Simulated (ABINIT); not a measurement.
# HgSe (F-43m) in ABINIT: notebook, part 2 of 2

ABINIT 10.8.3 (patched build). The steps go on from the part before.

## Step 3: Band structure, BLYP

Contents of run.abi:

```
# Datasets: ground state, then fixed potential
ndtset 2

# Pseudopotentials
pp_dirpath "./"
pseudos "Hg.GGA_PBE-JTH.xml, Se.GGA_PBE-JTH.xml"

# Structure
acell 4.2977950161 4.2977950161 4.2977950161 Angstrom
rprim
     0.0000000000     0.7071067812     0.7071067812
     0.7071067812     0.0000000000     0.7071067812
     0.7071067812     0.7071067812     0.0000000000
ntypat 2
znucl 80 34
natom 2
typat 1 2
xred
     0.0000000000     0.0000000000     0.0000000000
     0.7500000000     0.7500000000     0.7500000000

# Plane-wave basis
ecut 20.0
pawecutdg 40.0

# Exchange and correlation
ixc -106131

# Bands and occupations
occopt 3
tsmear 0.05 eV

# SCF cycle
nstep 100

# Output
iomode 3
prtwf 0
prteig 0
prtebands 0
enunit 2
prtden1 1

# Dataset 1
kptopt1 1
ngkpt1 8 8 8
nshiftk1 1
shiftk1 0.0 0.0 0.0
nband1 13
tolvrs1 1.0e-9

# Dataset 2: bands along G-X-W-K-G-L-U-W-L-K
iscf2 -2
getden2 1
nband2 17
nbdbuf2 2
tolwfr2 1.0e-12
kptopt2 -9
ndivsm2 8
prteig2 1
prtvol2 -3
kptbounds2
     0.0000000000     0.0000000000     0.0000000000
     0.5000000000     0.0000000000     0.5000000000
     0.5000000000     0.2500000000     0.7500000000
     0.3750000000     0.3750000000     0.7500000000
     0.0000000000     0.0000000000     0.0000000000
     0.5000000000     0.5000000000     0.5000000000
     0.6250000000     0.2500000000     0.6250000000
     0.5000000000     0.2500000000     0.7500000000
     0.5000000000     0.5000000000     0.5000000000
     0.3750000000     0.3750000000     0.7500000000
```

Potentials or basis: JTH PAW PBE v2.0.

Run with:

```console
$ abinit run.abi > log 2>&1
```

run.abo:

```text
.Version 10.8.3 of ABINIT
 DATASET    1 : space group F-4 3 m (#216); Bravais cF (face-center cubic)
================================================================================
 Values of the parameters that define the memory need for DATASET  1.
     intxc =       0    ionmov =       0      iscf =      17    lmnmax =      18
     lnmax =       6     mgfft =      36  mpssoang =       3    mqgrid =    3001
     natom =       2  nloc_mem =       2    nspden =       1   nspinor =       1
    nsppol =       1      nsym =      24    n1xccc =       1    ntypat =       2
    occopt =       3   xclevel =       2
       mpw =        1634          nfft =       46656          nkpt =          29
 PAW method is used; the additional fine FFT grid is defined by:
   mgfftf=        48    nfftf =    110592
================================================================================
================================================================================

 DATASET    2 : space group F-4 3 m (#216); Bravais cF (face-center cubic)
================================================================================
 Values of the parameters that define the memory need for DATASET  2.
     intxc =       0    ionmov =       0      iscf =      -2    lmnmax =      18
     lnmax =       6     mgfft =      36  mpssoang =       3    mqgrid =    3001
     natom =       2  nloc_mem =       2    nspden =       1   nspinor =       1
    nsppol =       1      nsym =      24    n1xccc =       1    ntypat =       2
    occopt =       3   xclevel =       2
       mpw =        1639          nfft =       46656          nkpt =         139
 PAW method is used; the additional fine FFT grid is defined by:
   mgfftf=        48    nfftf =    110592
================================================================================
================================================================================

--------------------------------------------------------------------------------
------------- Echo of variables that govern the present computation ------------
--------------------------------------------------------------------------------
 -outvars: echo values of preprocessed input variables --------
[... 1895 lines left out ...]
  -0.00302    0.17027    0.23488    0.35427    0.36258    0.37708    0.48732    0.56760
   0.60435
 kpt# 139, nband= 17, wtk=  1.00000, kpt=  0.3750  0.3750  0.7500 (reduced coord)
  -0.41089   -0.19233   -0.18571   -0.17966   -0.17193   -0.15489   -0.13008   -0.04177
  -0.00523    0.17050    0.23002    0.36105    0.36786    0.37387    0.49141    0.56778
   0.59732
 Eigenvalues (   eV  ) for nkpt= 139  k points:
 kpt#   1, nband= 17, wtk=  1.00000, kpt=  0.0000  0.0000  0.0000 (reduced coord)
 -11.79246   -5.46596   -5.46596   -5.46596   -4.73426   -4.73426    0.70629    1.72134
   1.72134    1.72134    7.26179    7.26179    7.26179   10.42423   13.26460   13.26460
  13.81827
 kpt#   2, nband= 17, wtk=  1.00000, kpt=  0.0217  0.0000  0.0217 (reduced coord)
 -11.78971   -5.46604   -5.46412   -5.46412   -4.73506   -4.73373    0.65071    1.70752
   1.70752    1.77954    7.22430    7.27872    7.27872   10.47886   13.05238   13.26594
  13.83486
 kpt#   3, nband= 17, wtk=  1.00000, kpt=  0.0435  0.0000  0.0435 (reduced coord)
 -11.78153   -5.46622   -5.45862   -5.45862   -4.73743   -4.73216    0.51101    1.66673
   1.66673    1.92690    7.11936    7.32895    7.32895   10.63471   12.67737   13.26997
  13.88445
 kpt#   4, nband= 17, wtk=  1.00000, kpt=  0.0652  0.0000  0.0652 (reduced coord)
 -11.76802   -5.46635   -5.44949   -5.44949   -4.74127   -4.72956    0.32811    1.60076
   1.60076    2.12182    6.96464    7.41090    7.41090   10.87179   12.28170   13.27677
  13.96693
 kpt#   5, nband= 17, wtk=  1.00000, kpt=  0.0870  0.0000  0.0870 (reduced coord)
[... 525 lines left out ...]
   0.06513    4.56437    6.63611    9.18710    9.51527   10.67728   13.14764   15.04017
  16.07410
 kpt# 137, nband= 17, wtk=  1.00000, kpt=  0.3929  0.3929  0.7143 (reduced coord)
 -11.19499   -5.23461   -5.08488   -4.85757   -4.68925   -4.25341   -3.51645   -1.12138
  -0.01248    4.61037    6.51711    9.39961    9.69937   10.45353   13.18631   15.30474
  16.40931
 kpt# 138, nband= 17, wtk=  1.00000, kpt=  0.3839  0.3839  0.7321 (reduced coord)
 -11.18641   -5.23300   -5.06716   -4.87262   -4.68453   -4.22821   -3.53174   -1.14732
  -0.08225    4.63318    6.39143    9.64022    9.86632   10.26088   13.26077   15.44527
  16.44528
 kpt# 139, nband= 17, wtk=  1.00000, kpt=  0.3750  0.3750  0.7500 (reduced coord)
 -11.18092   -5.23348   -5.05340   -4.88882   -4.67850   -4.21467   -3.53967   -1.13669
  -0.14224    4.63954    6.25921    9.82462   10.00987   10.17352   13.37202   15.45017
  16.25381

== END DATASET(S) ==============================================================
================================================================================

 -outvars: echo values of variables after computation  --------
            acell      8.1216555257E+00  8.1216555257E+00  8.1216555257E+00 Bohr
           etotal1    -5.1710542340E+01
            fcart1    -0.0000000000E+00 -0.0000000000E+00 -0.0000000000E+00
                      -0.0000000000E+00 -0.0000000000E+00 -0.0000000000E+00
            rprim      0.0000000000E+00  7.0710678120E-01  7.0710678120E-01
                       7.0710678120E-01  0.0000000000E+00  7.0710678120E-01
                       7.0710678120E-01  7.0710678120E-01  0.0000000000E+00
           strten1    -2.9046866088E-04 -2.9046866088E-04 -2.9046866088E-04
                       0.0000000000E+00  0.0000000000E+00  0.0000000000E+00
           xangst      0.0000000000E+00  0.0000000000E+00  0.0000000000E+00
                       4.5585000001E+00  4.5585000001E+00  4.5585000001E+00
             xred      0.0000000000E+00  0.0000000000E+00  0.0000000000E+00
                       7.5000000000E-01  7.5000000000E-01  7.5000000000E-01
 Calculation completed.
```

What came out:

| Item | Value |
| --- | --- |
| Free energy | -1407.1155 eV |
| Pressure | 8.5 GPa |
| Band gap on the k mesh | none (metal or under the smearing width) |
| Valence electrons inside the program's atomic spheres | Hg 9.99; Se 3.94 |

Levels at the corners of the path, in eV from the Fermi level:
```csv
point,band 6,band 7,band 8,band 9,band 10,band 11,band 12,band 13
Γ,-6.51,-1.07,-0.06,-0.06,-0.06,5.48,5.48,5.48
X,-6.15,-5.16,-2.34,-2.34,2.71,3.03,8.51,9.79
W,-5.91,-5.36,-2.76,-2.45,3.50,5.17,6.08,7.59
K,-5.99,-5.32,-2.91,-1.92,2.86,4.48,8.05,8.23
Γ,-6.51,-1.07,-0.06,-0.06,-0.06,5.48,5.48,5.48
L,-6.19,-5.56,-1.02,-1.02,1.03,6.26,6.26,7.01
U,-5.99,-5.32,-2.91,-1.92,2.86,4.48,8.05,8.23
W,-5.91,-5.36,-2.76,-2.45,3.50,5.17,6.08,7.59
L,-6.19,-5.56,-1.02,-1.02,1.03,6.26,6.26,7.01
K,-5.99,-5.32,-2.91,-1.92,2.86,4.48,8.05,8.23
```

Caveat: the PAW data sets were made with another functional, which shifts forces and pressure a little; spin-orbit coupling is left out, which moves the levels of the heavy elements.

## Step 4: Equation of state, LDA-VWN

Contents of run.abi:

```
ndtset 7
getwfk -1
scalecart1 3*0.9795861087
scalecart2 3*0.9864848297
scalecart3 3*0.9932883884
scalecart4 3*1.0000000000
scalecart5 3*1.0066227096
scalecart6 3*1.0131594038
scalecart7 3*1.0196128224

pp_dirpath "./"
pseudos "Hg.LDA_PW-JTH.xml, Se.LDA_PW-JTH.xml"

acell 3*1.0 Angstrom
rprim
     0.0000000000     3.0390000000     3.0390000000
     3.0390000000     0.0000000000     3.0390000000
     3.0390000000     3.0390000000     0.0000000000
ntypat 2
znucl 80 34
natom 2
typat 1 2
xred
     0.0000000000     0.0000000000     0.0000000000
     0.7500000000     0.7500000000     0.7500000000

ecut 20.0
pawecutdg 40.0

kptopt 1
ngkpt 8 8 8
nshiftk 1
shiftk 0.0 0.0 0.0

ixc -1007

nband 13
occopt 3
tsmear 0.05 eV

nstep 100
tolvrs 1.0e-9

iomode 3
prtwf 1
prtden 0
prteig 0
prtebands 0
enunit 1
```

Potentials or basis: JTH PAW LDA v2.0.

Run with:

```console
$ abinit run.abi > log 2>&1
```

It converged, with:

```yaml
Equilibrium_volume: 27.94 Å³/atom
Bulk_modulus: 58 GPa
Pressure_derivative_of_the_bulk_modulus: 5.0
```

Energy against volume, from the lowest point:
```
volume (Å³/atom)  energy (meV/atom)
          26.383              17.69
          26.944               6.89
          27.505               1.19
          28.067               0.00
          28.628               2.79
          29.189               9.12
          29.751              18.58
```

Caveat: pressures at fixed basis lie under the slope of the energies. The run has no spin-orbit coupling, so splittings on Hg are missing.

## Step 5: Phonons, PBEsol

Contents of run.abi:

```
ndtset 2

pp_dirpath "./"
pseudos "Hg.upf, Se.upf"

acell 3*1.0 Angstrom
rprim
     0.0000000000     3.0390000000     3.0390000000
     3.0390000000     0.0000000000     3.0390000000
     3.0390000000     3.0390000000     0.0000000000
ntypat 2
znucl 80 34
natom 2
typat 1 2
xred
            0.0            0.0            0.0
            3/4            3/4            3/4

ecut 39.0

ngkpt 4 4 4
nshiftk 1
shiftk 0.0 0.0 0.0

ixc -116133

nband 25
occopt 3
tsmear 0.00183747

nstep 80

prteig 0
prtebands 0
prtwf 0
prtden 0
prtpot 0

kptopt1 1
tolvrs1 1.0e-15
prtwf1 1
tolwfr1 1.0e-17
nbdbuf1 3

rfphon2 1
rfatpol2 1 2
rfdir2 1 1 1
getwfk2 1
kptopt2 2
nqpt2 1
qpt2 0.0 0.0 0.0
tolvrs2 1.0e-10
```

Contents of mrgddb.in:

```
merged_DDB
HgSe
2
runo_DS1_DDB
runo_DS2_DDB
```

Contents of anaddb.abi:

```
ddb_filepath "merged_DDB"
output_file "anaddb.abo"
outdata_prefix "ana"
asr 2
chneut 0
dipdip 0
dieflag 0
enunit 0
eivec 1
nph1l 1
qph1l 0.0 0.0 0.0 1.0
```

Potentials or basis: PseudoDojo NC SR PBEsol v0.4.1 standard.

Run with:

```console
$ abinit run.abi > log 2>&1
$ mrgddb < mrgddb.in > mrgddb.log 2>&1
$ anaddb anaddb.abi > anaddb.log 2>&1
```

run.abo:

```text
.Version 10.8.3 of ABINIT
 DATASET    1 : space group F-4 3 m (#216); Bravais cF (face-center cubic)
================================================================================
 Values of the parameters that define the memory need for DATASET  1.
     intxc =       0    ionmov =       0      iscf =       7    lmnmax =       7
     lnmax =       7     mgfft =      48  mpssoang =       4    mqgrid =    3001
     natom =       2  nloc_mem =       1    nspden =       1   nspinor =       1
    nsppol =       1      nsym =      24    n1xccc =    2501    ntypat =       2
    occopt =       3   xclevel =       2
       mpw =        4432          nfft =      110592          nkpt =           8
================================================================================
================================================================================

 DATASET    2 : space group F-4 3 m (#216); Bravais cF (face-center cubic)
================================================================================
 Values of the parameters that define the memory need for DATASET  2 (RF).
[... 421 lines left out ...]

 -outvars: echo values of variables after computation  --------
            acell      1.8897261259E+00  1.8897261259E+00  1.8897261259E+00 Bohr
           etotal1    -2.8767390626E+02
           etotal2     2.5472968743E+00
            fcart1    -0.0000000000E+00 -0.0000000000E+00 -0.0000000000E+00
                      -0.0000000000E+00 -0.0000000000E+00 -0.0000000000E+00
            fcart2     0.0000000000E+00  0.0000000000E+00  0.0000000000E+00
                       0.0000000000E+00  0.0000000000E+00  0.0000000000E+00
            rprim      0.0000000000E+00  3.0390000000E+00  3.0390000000E+00
                       3.0390000000E+00  0.0000000000E+00  3.0390000000E+00
                       3.0390000000E+00  3.0390000000E+00  0.0000000000E+00
           strten1    -5.2853932128E-05 -5.2853932128E-05 -5.2853932128E-05
                       0.0000000000E+00  0.0000000000E+00  0.0000000000E+00
           strten2     0.0000000000E+00  0.0000000000E+00  0.0000000000E+00
                       0.0000000000E+00  0.0000000000E+00  0.0000000000E+00
           xangst      0.0000000000E+00  0.0000000000E+00  0.0000000000E+00
                       4.5585000000E+00  4.5585000000E+00  4.5585000000E+00
             xred      0.0000000000E+00  0.0000000000E+00  0.0000000000E+00
                       7.5000000000E-01  7.5000000000E-01  7.5000000000E-01
 Calculation completed.
```

The run converged, but some of its settings lie outside the range that counts as converged, so its numbers aren't taken as properties of the crystal.

What came out:

```yaml
Free_energy: -7828.0058 eV
Pressure: 1.6 GPa
Band_gap_on_the_k_mesh: none (metal or under the smearing width)
Highest_phonon_frequency_at_Γ: 134 cm⁻¹
```

Caveat: the k mesh is coarse (spacing up to 0.45 Å⁻¹), so the values aren't converged; the mesh is coarse for a metal's response.

## Step 6: Phonons, PBE

Contents of run.abi:

```
# Datasets
ndtset 2

# Pseudopotentials
pp_dirpath "./"
pseudos "Hg.upf, Se.upf"

# Structure
acell 3*1.0
rprim
     0.0000000000     5.7428776927     5.7428776927
     5.7428776927     0.0000000000     5.7428776927
     5.7428776927     5.7428776927     0.0000000000
ntypat 2
znucl 80 34
natom 2
typat 1 2
xred
            0.0            0.0            0.0
            3/4            3/4            3/4

# Plane-wave basis
ecut 39.0

# k points
ngkpt 4 4 4
nshiftk 1
shiftk 0.0 0.0 0.0

# Exchange and correlation
ixc 11

# Bands and occupations
nband 25
occopt 3
tsmear 0.05 eV

# SCF cycle
nstep 80

# Output
prteig 0
prtebands 0
prtwf 0
prtden 0
prtpot 0

# Dataset 1: ground state
kptopt1 1
tolvrs1 1.0e-15
prtwf1 1
tolwfr1 1.0e-17
nbdbuf1 3

# Dataset 2: response at q = 0 to atomic displacements
rfphon2 1
rfatpol2 1 2
rfdir2 1 1 1
getwfk2 1
kptopt2 2
nqpt2 1
qpt2 0.0 0.0 0.0
tolvrs2 1.0e-8
```

mrgddb.in is that of step 5.

Changes to anaddb.abi since step 5:

```diff
@@ -3,3 +3,3 @@
 outdata_prefix "ana"
-asr 2
+asr 1
 chneut 0
```

Potentials or basis: PseudoDojo NC SR PBE v0.4.1 standard.

Run with:

```console
$ abinit run.abi > log 2>&1
$ mrgddb < mrgddb.in > mrgddb.log 2>&1
$ anaddb anaddb.abi > anaddb.log 2>&1
```

run.abo:

```text
.Version 10.8.3 of ABINIT
 DATASET    1 : space group F-4 3 m (#216); Bravais cF (face-center cubic)
================================================================================
 Values of the parameters that define the memory need for DATASET  1.
     intxc =       0    ionmov =       0      iscf =       7    lmnmax =       7
     lnmax =       7     mgfft =      48  mpssoang =       4    mqgrid =    3001
     natom =       2  nloc_mem =       1    nspden =       1   nspinor =       1
    nsppol =       1      nsym =      24    n1xccc =    2501    ntypat =       2
    occopt =       3   xclevel =       2
       mpw =        4432          nfft =      110592          nkpt =           8
================================================================================
================================================================================

 DATASET    2 : space group F-4 3 m (#216); Bravais cF (face-center cubic)
================================================================================
 Values of the parameters that define the memory need for DATASET  2 (RF).
     intxc =       0      iscf =       7    lmnmax =       7     lnmax =       7
     mgfft =      48  mpssoang =       4    mqgrid =    3001     natom =       2
  nloc_mem =       1    nspden =       1   nspinor =       1    nsppol =       1
      nsym =      24    n1xccc =    2501    ntypat =       2    occopt =       3
   xclevel =       2
      nfft =      110592          nkpt =          36
================================================================================
================================================================================

[... 406 lines left out ...]
   3    2   3    1        -0.0409950862         0.0000000000
   3    2   3    2         0.0409950862        -0.0000000000

  Phonon wavevector (reduced coordinates) :  0.00000  0.00000  0.00000
 Phonon energies in Hartree :
   0.000000E+00  0.000000E+00  0.000000E+00  6.300261E-04  6.300261E-04
   6.300261E-04
 Phonon frequencies in cm-1    :
   0.000000E+00  0.000000E+00  0.000000E+00  1.382748E+02  1.382748E+02
   1.382748E+02

== END DATASET(S) ==============================================================
================================================================================

 -outvars: echo values of variables after computation  --------
            acell      1.0000000000E+00  1.0000000000E+00  1.0000000000E+00 Bohr
           etotal1    -2.8786694212E+02
           etotal2     2.7077917075E+00
            fcart1    -0.0000000000E+00 -0.0000000000E+00 -0.0000000000E+00
                      -0.0000000000E+00 -0.0000000000E+00 -0.0000000000E+00
            fcart2     0.0000000000E+00  0.0000000000E+00  0.0000000000E+00
                       0.0000000000E+00  0.0000000000E+00  0.0000000000E+00
            rprim      0.0000000000E+00  5.7428776927E+00  5.7428776927E+00
                       5.7428776927E+00  0.0000000000E+00  5.7428776927E+00
                       5.7428776927E+00  5.7428776927E+00  0.0000000000E+00
           strten1    -1.6165567911E-04 -1.6165567911E-04 -1.6165567911E-04
                       0.0000000000E+00  0.0000000000E+00  0.0000000000E+00
           strten2     0.0000000000E+00  0.0000000000E+00  0.0000000000E+00
                       0.0000000000E+00  0.0000000000E+00  0.0000000000E+00
           xangst      0.0000000000E+00  0.0000000000E+00  0.0000000000E+00
                       4.5584999969E+00  4.5584999969E+00  4.5584999969E+00
             xred      0.0000000000E+00  0.0000000000E+00  0.0000000000E+00
                       7.5000000000E-01  7.5000000000E-01  7.5000000000E-01
 Calculation completed.
```

These settings aren't checked as converged: the numbers below hold their error.

Results:

- Free energy: -7833.2585 eV
- Pressure: 4.8 GPa
- Band gap on the k mesh: none (metal or under the smearing width)
- Highest phonon frequency at Γ: 138 cm⁻¹

Caveat: the k mesh is coarse (spacing up to 0.45 Å⁻¹), so the values aren't converged; the mesh is coarse for a metal's response; the cell is more than 3 GPa from zero pressure, which shifts response properties.

## Step 7: Summary

| task | level | potentials or basis | gap on the mesh (eV) | pressure (GPa) |
| --- | --- | --- | --- | --- |
| band structure | BP86 | JTH PAW PBE v2.0 | none | 5.1 |
| band structure | BLYP | JTH PAW PBE v2.0 | none | 8.5 |
| equation of state | LDA-VWN | JTH PAW LDA v2.0 | - | - |

Alike in all rows: no spin polarisation; cell as given; k mesh 8 × 8 × 8; cutoff (eV) 544; smearing fermi-dirac 0.05 eV.

Caveats: the PAW data sets were made with another functional, which shifts forces and pressure a little (some runs); spin-orbit coupling is left out, which moves the levels of the heavy elements (some runs); pressures at fixed basis lie under the slope of the energies (some runs).

Absolute energies hang on the potentials; compare differences alone.

## Step 8: How close it comes

Step 4. A measured bulk modulus of HgSe is 51.6 GPa (quoted in “The pseudo-binary mercury chalcogenide alloy HgSe0.7S0.3 at high pressure: a mechanism of the zinc blende/cinnabar reconstructive phase transition”, 2002, arxiv:cond-mat/0209548); the calculated 58 GPa misses it by +12.7 %. The fit is for a static lattice scaled at fixed shape and fixed fractional positions.
